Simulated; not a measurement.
Runs of the program on PbO (Litharge). Symmetry: P4/nmm, No. 129, tetragonal system. The conventional cell has a = 3.990 Å, b = 3.990 Å, c = 5.010 Å, α = 90.00°, β = 90.00°, γ = 90.00°. Pb (site symmetry 4mm) is surrounded by 4 O at 2.33 Å. Around O (site symmetry -4m2) lie 4 Pb at 2.33 Å.

| task | level | cell | k mesh | cutoff (eV) | share of exact exchange | target pressure (GPa) | gap on the mesh (eV) | pressure (GPa) | largest force (eV/Å) |
| --- | --- | --- | --- | --- | --- | --- | --- | --- | --- |
| single point | HSE06 form with a typed share of exact exchange | as given | 4 × 4 × 3 | 420 | 0.1 | - | 1.40 | 1.4 | 0.27 |
| single point | HSE06 form with a typed share of exact exchange | as given | 4 × 4 × 3 | 420 | 0.5 | - | 2.52 | -4.5 | (c) |
| relaxation of cell and atoms | r2SCAN | relaxed to 30 GPa | 7 × 7 × 6 | 500 | - | 30 | (b) | 30.0 | - |
| single point | HSE06 form with a typed share of exact exchange | as given | 4 × 4 × 3 | 420 | 0.35 | - | 2.09 | -2.3 | 0.89 |
| relaxation of cell and atoms | r2SCAN | relaxed to 2 GPa | 7 × 7 × 6 | 500 | - | 2 | (a) | 2.0 | - |

Alike in all rows: potentials or basis built-in PAW; no spin polarisation; smearing fermi-dirac 0.05 eV.

Q: Fill in the values left out.

A: (a) 1.69; (b) 1.07; (c) 1.23.

Caveats: odd divisions of the mesh miss points on the zone boundary, where band edges often lie, so the gap on the mesh can be too wide; spin-orbit coupling is left out, which as a rule narrows the gap of such compounds by several tenths of an eV; the PAW data sets come from PBE, with cores solved anew for the run's functional, which leaves a small shift of forces and pressure; the thresholds are loose for stress (some runs); the plane-wave basis is chosen anew once the cell has moved, so the energies of steps on either side of that aren't comparable (some runs); forces of over 1 eV/Å show positions far from the minimum, so gaps and moduli don't describe the material at rest (some runs).

A k mesh can miss the band edges, and the runs leave out spin-orbit coupling on Pb.

Timing: 5 timed runs behind this (inputs of 4 atoms) needed 31 s to 2.1 min of wall time each (median 41 s), on 2 threads of Arm Neoverse N1. Launch command: `dft run input.yaml --threads 2 --pin off --max-ram 5632MiB --backend cpu --events-out ev --progress --plain --runs-dir out`. The hosts were shared, and the program was a development build.
